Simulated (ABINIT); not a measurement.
**Li2Se in ABINIT: the effect of functional**

Crystal: Li2Se.

```
Se Li
1.0
     0.00000    3.00250    3.00250
     3.00250    0.00000    3.00250
     3.00250    3.00250    0.00000
Se Li
1 2
Cartesian
  0.0000 0.0000 0.0000
  4.5038 4.5038 4.5038
  1.5012 1.5012 1.5012
```

Alike in all runs:

| Item | Value |
| --- | --- |
| Program | ABINIT 10.8.3 (patched build) |
| Task | single point |
| Potentials or basis | SG15 NC PBE v1.2 |
| Cutoff | 707 eV |
| k mesh | 6 × 6 × 6 |
| Occupations | fixed |
| Spin | no spin polarisation |

```tsv
functional	gap on the mesh (eV)
PBEsol	2.78
PBE	?
HSE06	3.76
```

What does the run with functional PBE give?

gap on the mesh 2.96 eV.

Caveats: Libxc's HSE differs a little from that of other programs (some runs).

A k mesh can miss the band edges.

Run times: 3 timed runs behind this (inputs of 3 atoms) took 1.6 s to 15 min of wall time each, on 8 MPI ranks of Intel Xeon 6975P-C (Granite Rapids). The hosts were shared with other jobs, which can slow a run.
